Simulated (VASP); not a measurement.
Write the native input for VASP 6.6.1 that does the following.

| Property | Result |
| --- | --- |
| Task | single point |
| Functional | PBE0(alpha) |
| Potentials or basis | VASP PAW PBE potentials, release 64 (Ti_sv, S) |
| Cutoff | 520 eV |
| k mesh | 5 × 5 × 4 |
| Occupations | fermi-dirac, width 0.05 eV |
| Spin | no spin polarisation |
| Share of exact exchange | 0.25 |
| Grid for exact exchange (PRECFOCK) | Fast |
| Exchange at q = 0 | truncated |
| Further INCAR settings | ALGO = Normal; EDIFF = 1e-06; NBANDS = 16 |

TiS:

```
CELL_PARAMETERS angstrom
3.26717 0.00000 0.00000
-1.63359 2.82945 0.00000
0.00000 0.00000 3.21706
ATOMIC_POSITIONS crystal
Ti 0.66667 0.33333 0.00000
S 0.00000 0.00000 0.50000
```

The cell comes from a database or a generator and needn't be the stable form of this composition.

These files were run (other wordings do the same):

POSCAR

```
TiS
1.0
    3.2671707815      0.0000000000      0.0000000000
   -1.6335853908      2.8294528953      0.0000000000
    0.0000000000      0.0000000000      3.2170621100
Ti S
1 1
Direct
    0.6666666667      0.3333333333      0.0000000000
    0.0000000000      0.0000000000      0.5000000000
```

INCAR.step1

```
SYSTEM = TiS
PREC = Accurate
ENCUT = 520
EDIFF = 1E-5
ISMEAR = -1
SIGMA = 0.05
LREAL = .FALSE.
LASPH = .TRUE.
NELM = 60
ALGO = Normal
ISIF = 2
LWAVE = .TRUE.
LCHARG = .FALSE.
NBANDS = 16
GGA = PE
```

INCAR.step2

```
SYSTEM = TiS
PREC = Accurate
ENCUT = 520
EDIFF = 1E-6
ISMEAR = -1
SIGMA = 0.05
LREAL = .FALSE.
LASPH = .TRUE.
NELM = 60
ALGO = Normal
ISIF = 2
LWAVE = .FALSE.
LCHARG = .FALSE.
GGA = PE
LHFCALC = .TRUE.
AEXX = 0.25
PRECFOCK = Fast
HFRCUT = -1
NBANDS = 16
ISTART = 1
```

KPOINTS

```
Automatic mesh
0
G
  5 5 4
  0 0 0
```

Potentials or basis: VASP PAW PBE potentials, release 64 (Ti_sv, S).

Launch:

```sh
$ cat potpaw_PBE.64/Ti_sv/POTCAR potpaw_PBE.64/S/POTCAR > POTCAR
$ cp INCAR.step1 INCAR
$ mpirun -np 1 vasp_std > vasp.out
$ cp INCAR.step2 INCAR
$ mpirun -np 1 vasp_std > vasp.out
```

Results of the run:

The pressure is -4.6 GPa and the band gap on the k mesh is none (metal or under the smearing width).

Caveat: the k mesh is coarse (spacing up to 0.49 Å⁻¹), so the values aren't converged, least of all with exact exchange; the PAW data sets were made with another functional, which shifts forces and pressure a little.

Run time: 4.2 min on 1 thread of AMD EPYC 9R45 96-Core Processor (Zen 5), with other jobs on the host, peak memory 0.11 GiB.
